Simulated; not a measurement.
# TiP (P6_3/mmc): further runs

The runs below take TiP through phonons, elastic constants, with PBEsol.

Program: an electronic-structure code. These are calculated values, not measurements. Logs are shortened: lines on timing, memory, paths and dates and some standing lists are left out, and cuts for length are marked.

## 1. Starting point

Symmetry: P6_3/mmc, No. 194, hexagonal system. Conventional cell: a = 4.234 Å, b = 4.234 Å, c = 4.871 Å, α = 90.00°, β = 90.00°, γ = 120.00°. Around Ti (site symmetry -6m2) lie 5 P at 2.44 Å. P (site symmetry -6m2) has 5 Ti at 2.44 Å as nearest neighbours.

The cell comes from a database or a generator and needn't be the stable form of this composition.

## 2. Phonons, PBEsol

input.yaml reads:

```yaml
crystal:
  lattice:
    - [4.2339101657, 0.0, 0.0]
    - [-2.1169550828, 3.6666737608, 0.0]
    - [0.0, 0.0, 4.870924]
  atoms:
    - { symbol: Ti, position: [0.3333333333, 0.6666666667, 0.25] }
    - { symbol: Ti, position: [0.6666666667, 0.3333333333, 0.75] }
    - { symbol: P, position: [0.6666666667, 0.3333333333, 0.25] }
    - { symbol: P, position: [0.3333333333, 0.6666666667, 0.75] }
hamiltonian:
  xc: pbesol
  pseudopotentials: { kind: paw }
kpoints:
  mp_grid: { grid: [6, 6, 6] }
scf:
  occupations: { method: fermi_dirac, width: 0.05 }
phonons:
  method: dfpt
```

Potentials or basis: built-in PAW.

Command:

```console
dft run input.yaml --threads 2 --pin off --max-ram 5632MiB --backend cpu --events-out ev --progress --plain --runs-dir out
```

Output:

```text
Warning: RAYON_NUM_THREADS=2 ignored (pool sized by the plan → 2); use --threads N
zone centre: on kpoints.mp_grid the ground state, and the responses unless they are solved on pairs of k-points, stand on 52 of the mesh's 216 k-points, reduced under 4 symmetry operations, with k and −k counted as one. Each operation leaves every solved displacement unchanged or reverses it
Engine: dft, x86_64-unknown-linux-gnu
Pseudopotentials: kind: paw
Pseudopotential: Ti, paw, valence charge 12, recommended cutoff 420 eV (normal), Ti.paw
Pseudopotential: P, paw, valence charge 5, recommended cutoff 420 eV (normal), P.paw
Functional definition: PBEsol
  exchange = pbesol_x
  correlation = pbesol_c
Crystal: 4 atoms, lattice volume = 75.618 Å³
Basis set: ecut = 420 eV, 1475 PW (Γ), exchange–correlation on 60×60×72 points (8 copies of the dense FFT grid, shifted against one another)
Bands: 21, of which v1, the nominal top of the filled ones, is band 17 counted from 1 (16 counted from 0)
Symmetry: 24 space group operations
k-points: 52 of 216 (irreducible under 4 space group operations, time reversal used)
Non-local potential: Ti, projectors of the file, l = 0: 3, l = 1: 2, l = 2: 3, l = 3: 1
Non-local potential: P, projectors of the file, l = 0: 2, l = 1: 2, l = 2: 2
PAW form: soft (Blöchl's): semilocal exchange-correlation on the pseudo side does not see the compensation charge
PAW frozen core: Ti, regenerated for the run's functional, and the local potential with it (the file was generated under x = pbe(κ = 0.804, μ = 0.2195149727645171), c = pbe(β = 0.06672455060314922))
PAW frozen core: P, regenerated for the run's functional, and the local potential with it (the file was generated under x = pbe(κ = 0.804, μ = 0.2195149727645171), c = pbe(β = 0.06672455060314922))
PAW one-centre angular grid: Ti, 590 points (default); XC on 64 Gauss nodes
PAW one-centre angular grid: P, 110 points (default); XC on 64 Gauss nodes
Initial density: superposition of atomic densities (neutral atoms: chi_scale 0, normalization atom), corrected by the library's trained network
Initial wavefunctions: pseudopotential atomic-orbital guess
Functional: x = pbesol(κ = 0.804, μ = 0.12345679012345678), c = pbesol(β = 0.046)
SCF iter   1: F=—  HF=-6431.633422 eV  |F-HF|=—  |Δ(HF+E_count)|=         —  Δρ=5.44e-3  dr2=1.53e-2  ethr=1.77e-3  ⟨swp⟩=6.3  Hψ=5564  notcnv=0
preconditioner: auto → LDOS  [metal: Δε(μ)=0.020 eV  Ē_g=5.620 eV  σ=0.050 eV  W_gap=0.10  n_scr=20 (ndim 8)  ℏωp=18.1 eV  f_vac=0.011  D(μ)=2.67/eV (n_scr^D=20)  β→1.0]
SCF iter   2: F=—  HF=-6431.631143 eV  |F-HF|=—  |Δ(HF+E_count)|=   2.28e-3  Δρ=2.17e-3  dr2=2.45e-3  ethr=4.49e-5  ⟨swp⟩=2.1  Hψ=2486  notcnv=0
preconditioner: auto → Kerker (q_TF=auto, 2.388 Å⁻¹)  [metal: Δε(μ)=0.054 eV  Ē_g=5.644 eV  σ=0.050 eV  W_gap=0.26  n_scr=20 (ndim 8)  ℏωp=18.1 eV  f_vac=0.001  D(μ)=2.61/eV (n_scr^D=20)  β→0.5]
SCF iter   3: F=—  HF=-6431.629956 eV  |F-HF|=—  |Δ(HF+E_count)|=   1.19e-3  Δρ=6.03e-4  dr2=1.89e-4  ethr=7.20e-6  ⟨swp⟩=2.4  Hψ=2154  notcnv=0
SCF iter   4: F=—  HF=-6431.630078 eV  |F-HF|=—  |Δ(HF+E_count)|=   1.22e-4  Δρ=2.08e-4  dr2=4.06e-5  ethr=5.57e-7  ⟨swp⟩=2.0  Hψ=1460  notcnv=0
SCF iter   5: F=—  HF=-6431.630090 eV  |F-HF|=—  |Δ(HF+E_count)|=   1.17e-5  Δρ=7.38e-5  dr2=8.06e-6  ethr=1.19e-7  ⟨swp⟩=2.1  Hψ=1515  notcnv=0
SCF iter   6: F=—  HF=-6431.630092 eV  |F-HF|=—  |Δ(HF+E_count)|=   2.39e-6  Δρ=1.69e-5  dr2=4.82e-7  ethr=2.37e-8  ⟨swp⟩=2.0  Hψ=1452  notcnv=0
SCF iter   7: F=—  HF=-6431.630093 eV  |F-HF|=—  |Δ(HF+E_count)|=   3.45e-7  Δρ=2.95e-6  dr2=8.40e-9  ethr=1.42e-9  ⟨swp⟩=2.0  Hψ=1525  notcnv=0
SCF iter   8: F=—  HF=-6431.630093 eV  |F-HF|=—  |Δ(HF+E_count)|=  7.90e-10  Δρ=5.86e-7  dr2=1.84e-10  ethr=2.47e-11  ⟨swp⟩=2.0  Hψ=1549  notcnv=0
SCF iter   9: F=—  HF=-6431.630093 eV  |F-HF|=—  |Δ(HF+E_count)|=  2.05e-10  Δρ=1.59e-7  dr2=1.65e-11  ethr=1.00e-12  ⟨swp⟩=2.2  Hψ=1670  notcnv=0
SCF iter  10: F=-6431.630093 eV  HF=-6431.630093 eV  |F-HF|=0.00e0  |Δ(HF+E_count)|=  8.19e-12  Δρ=1.57e-8  dr2=1.75e-13  ethr=1.00e-12  ⟨swp⟩=6.7  Hψ=5392  notcnv=0
SCF 1 converged in 10 iterations: F = -6431.630093 eV  dr2 = 1.75e-13
DFPT response loops at Γ: preconditioner auto → Kerker (q_TF=auto, 2.388 Å⁻¹) (partly filled bands, converged f_vac=0.000); β = 1.00, the filter's whole step (`scf.mixing.beta` (0.50) is not read by the response loops under this deck's `scf.mixing.preconditioner`; to damp them name `kerker` or `kerker_dos`, under which they read `scf.mixing.beta`, and type it under 1.00, their step now; both keys bind the ground state too); Broyden in place of MSR1
SCF converged after 10 iterations
Free energy (F): -6431.630093 eV
Harris-Foulkes:  -6431.630093 eV  (|F-HF|=0.00e0)
Internal energy: -6431.608501 eV  (E = F + TS)
E sigma→0 (E₀):  -6431.619297 eV
Entropy (-TS):   -0.021592 eV (-5.398 meV/atom)
Fermi energy:    9.618028 eV
--- Per-component energies (eV) ---
  E_band       = -384.646140
  E_kinetic    = 688.251087
  E_local      = -2358.919528  (includes V_loc(G=0)·N_el)
  E_nonlocal   = 87.709205
  E_hartree    = 960.863430
  E_xc         = -317.128728
  E_vxc        = -366.619617  (∫ρ·V_xc dr)
  E_paw        = -3153.766829  (= ΣΔE_a)
  E_vpaw       = -356.794387  (= ΣTr[D̂ρ^β])
  E_aug_tail   = 0.000224  (compensation charges beyond the density's cutoff)
  E_ewald      = -2338.988322
  E_core_change = 0.370961  (= ΣΔE_core)
  E_smearing   = -0.021592  (= −TS)
  E_closure    = 0.000000  (closes the sum)
  Σ components = -6431.630093   (vs F -6431.630093, Δ=0.00e0)
--- Band table (eV; the first three rows and the last of 52) ---
  k-point 0: bands = ["-47.3810", "-47.3647", "-23.8045", "-23.8042", "-23.8042", "-23.7596", "-23.7596", "-23.6958", "-2.3699", "-0.2446", "5.5048", "6.1877", "6.1877", "6.8040", "6.8040", "9.0433", "9.0433", "9.5750", "10.2540", "10.9337", "10.9337"]
  k-point 1: bands = ["-47.3799", "-47.3657", "-23.8012", "-23.8012", "-23.7984", "-23.7626", "-23.7626", "-23.7042", "-2.2095", "-0.3210", "5.3428", "6.1631", "6.1631", "6.6444", "6.6444", "8.4195", "9.3589", "9.3589", "10.9021", "11.0199", "11.0199"]
  k-point 2: bands = ["-47.3768", "-47.3687", "-23.7930", "-23.7930", "-23.7807", "-23.7707", "-23.7707", "-23.7264", "-1.7664", "-0.6208", "5.2868", "6.1346", "6.1346", "6.3705", "6.3705", "6.9498", "10.0454", "10.0454", "11.0670", "11.0670", "11.5311"]
  k-point 51: bands = ["-47.3722", "-47.3722", "-23.8278", "-23.8278", "-23.7874", "-23.7874", "-23.7201", "-23.7201", "-0.5121", "-0.5121", "4.4270", "4.4270", "6.2592", "6.2592", "7.0100", "7.0100", "9.6488", "9.6488", "10.6687", "10.6687", "11.4890"]
--- Phonons (Γ-DFPT): 4 representative perturbations + reference, on 52 of 216 k-points (Σ response iterations 12) ---
  k mesh reduced under 4 symmetry operations, with k and −k counted as one. Each operation leaves every solved displacement unchanged or reverses it
  ASR residual: 2.017e-4 → 0.000e0 eV/Å²; symmetrization residual: 1.196e-6 eV/Å²
  ASR residual per site (eV/Å²): 2.02e-4 2.02e-4 2.63e-6 2.63e-6
  Γ frequencies (cm⁻¹): 0.00 0.00 0.00 148.09 180.31 180.31 346.88 346.88 367.67 367.67 411.71 443.43
  non-analytic LO–TO correction: not included (Born effective charges unavailable; polar crystals: no LO–TO splitting at Γ)
```

Wall time 20 s (2 threads of Intel Xeon Platinum 8375C at 2.90GHz (Ice Lake), shared host); peak memory 0.67 GiB.

Results:

* Free energy: -6431.6301 eV
* Band gap on the k mesh: none (metal or under the smearing width)
* Highest phonon frequency at Γ: 443 cm⁻¹

Phonon frequencies in cm⁻¹ (negative: imaginary):
```tsv
q point	frequencies
(0.000, 0.000, 0.000)	0 0 0 148 180 180 347 347 368 368 412 443
```

Caveat: the PAW data sets come from PBE, with cores solved anew for the run's functional, which leaves a small shift of forces and pressure.

## 3. Elastic constants, PBEsol

Changes to input.yaml since step 2:

```diff
@@ -17,3 +17,7 @@
   occupations: { method: fermi_dirac, width: 0.05 }
-phonons:
-  method: dfpt
+output:
+  forces: true
+  stress: true
+elastic:
+  mode: relaxed_ion
+  stencil: two_point
```

Potentials or basis: built-in PAW.

Command:

```console
dft run input.yaml --threads 2 --pin off --max-ram 5632MiB --backend cpu --events-out ev --progress --plain --runs-dir out
```

It took 41 s on 2 threads of Intel Xeon Platinum 8375C at 2.90GHz (Ice Lake), shared host; peak memory 0.47 GiB.

The run converged. Its results:

- Free energy: -6431.6301 eV
- Pressure: -3.6 GPa
- Band gap on the k mesh: none (metal or under the smearing width)
- Voigt bulk modulus: 99 GPa

Stress tensor (GPa, compression positive):
```
-3.24  0.00  0.00
 0.00 -3.24  0.00
 0.00  0.00 -4.39
```

Levels at points of the mesh, in eV from the Fermi level:
| k point | band 14 | band 15 | band 16 | band 17 | band 18 | band 19 | band 20 | band 21 |
| --- | --- | --- | --- | --- | --- | --- | --- | --- |
| (0.00, 0.00, 0.00) | -2.81 | -2.81 | -0.57 | -0.57 | -0.04 | 0.64 | 1.32 | 1.32 |
| (0.00, 0.00, -0.50) | -3.43 | -3.43 | -3.43 | 1.10 | 1.10 | 1.10 | 1.10 | 2.60 |
| (0.00, -0.50, 0.00) | -2.79 | -2.68 | -1.16 | -1.09 | -0.20 | 0.75 | 0.90 | 1.48 |
| (0.00, -0.50, -0.50) | -2.93 | -2.88 | -2.88 | 0.22 | 0.22 | 0.75 | 0.75 | 1.83 |

Elastic tensor in Voigt notation (GPa, in the Cartesian axes of the cell as first typed):
```
151 112  16   0   0   0
112 151  16   0   0   0
 15  15 305   0   0   0
  0   0   0  34   0   0
  0   0   0   0  34   0
  0   0   0   0   0  20
```

Caveat: the cell is more than 3 GPa from zero pressure, which shifts response properties; elastic constants of metals need much finer meshes, so these are rough; the PAW data sets come from PBE, with cores solved anew for the run's functional, which leaves a small shift of forces and pressure.
